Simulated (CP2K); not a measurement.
Ni:

```
Ni
1.0
     2.45730    0.00000    0.00000
     1.22865    2.12808    0.00000
     1.22865    0.70936    2.00638
Ni
1
Direct
  0.00000 0.00000 0.00000
```

Base run:

```yaml
Program: CP2K 2026.2
Functional: AM05
Potentials_or_basis: GTH_POTENTIALS Ni GTH-PBE-q18; TZVP-MOLOPT-SR-GTH basis
Density_cutoff: 13606 eV
k_mesh: 13 × 13 × 13
Occupations: fermi-dirac, width 0.05 eV
Spin: collinear spin, ferromagnetic start
Starting_moments: "[1.0] μB"
```

Its results: pressure -3.2 GPa; site moments Ni +0.64 μB.

**Question.** The run is repeated on the same cell with these changes: functional from AM05 to HLE17. What comes out?

**Answer.** Pressure -11.9 GPa; site moments Ni +0.61 μB.

Caveats: the potentials were made for another functional, which shifts forces and pressure; the basis of atomic orbitals isn't converged, which shifts pressures, moduli and gaps; the potentials were made for a functional far from this one (some runs).

Time and hardware: of two timed runs behind this, the shorter took 3.9 min of wall time and the longer 6.4 min, on one thread of Arm Neoverse V2. Launch command: `OMP_NUM_THREADS=1 cp2k.psmp -i ni_charges.inp -o ni_charges.out`. The hosts were shared with other jobs, which can slow a run.
